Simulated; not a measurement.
Input and command of a plane-wave DFT calculation:

```yaml
crystal:
  lattice:
    - [3.3584261258, 0.0, 0.0]
    - [-1.6792130629, 4.4799876514, 0.0]
    - [1.6792130629, 1.8882350109, 2.2122020874]
  atoms:
    - { symbol: Hf, position: [0.0, 0.0, 0.0] }
    - { symbol: S, position: [0.1666666667, 0.5, 0.1666666667] }
basis:
  ecutwfc: 420
kpoints:
  mp_grid: { grid: [11, 8, 15] }
hamiltonian:
  xc: pbesol
scf:
  occupations: { method: gaussian, width: 0.1 }
output:
  forces: true
  stress: true
  eigenvalues: true
```

```bash
dft run input.yaml --threads 1 --pin off --max-ram 2560MiB --backend cpu --events-out ev --progress --plain --runs-dir out
```

Processor: Oxide Virtual Turin-like Processor (Zen 5), 1 thread, on a host shared with other jobs.

How long does it run, and how much memory does it take?

About 39 s on 1 thread of Oxide Virtual Turin-like Processor (Zen 5), on a shared host, peak memory 0.75 GiB. It solves 20 bands at 661 k points (the mesh reduced by symmetry) with about 635 plane waves, in 7 SCF iterations.
